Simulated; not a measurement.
Input of a run:

The input input.yaml:

```yaml
crystal:
  lattice:
    - [2.9864759274, 0.0, 0.0]
    - [-1.4932379637, 2.5863640209, 0.0]
    - [0.0, 0.0, 4.554018]
  atoms:
    - { symbol: Au, position: [0.3333333333, 0.6666666667, 0.5] }
    - { symbol: Ti, position: [0.0, 0.0, 0.0] }
kpoints:
  mp_grid: { grid: [10, 10, 6] }
scf:
  occupations: { method: gaussian, width: 0.1 }
hamiltonian:
  xc: pbesol
  pseudopotentials: { kind: all_electron, lapw: { basis_error: 0.001 } }
output:
  forces: true
  stress: true
  eigenvalues: true
```

Potentials or basis: all-electron LAPW, scalar-relativistic.

Launch:

```sh
$ dft run input.yaml --threads 1 --pin off --max-ram 3072MiB --backend cpu --events-out ev --progress --plain --runs-dir out
```

Question: Predict the band gap on the k mesh.

Answer: None (metal or under the smearing width).

Question: Estimate the pressure.

Answer: -7.3 GPa.

Stress tensor (GPa, compression positive):
```
-7.15  0.00  0.00
 0.00 -7.15  0.00
 0.00  0.00 -7.64
```

Spin-orbit coupling is left out, which matters for the levels of Au.

Timing: a run of the PBEsol single point behind this (2 atoms in its input) took 34 s of wall time on one thread of Arm Neoverse V2, with a peak memory of 0.35 GiB. The host was shared, and the program was a development build.
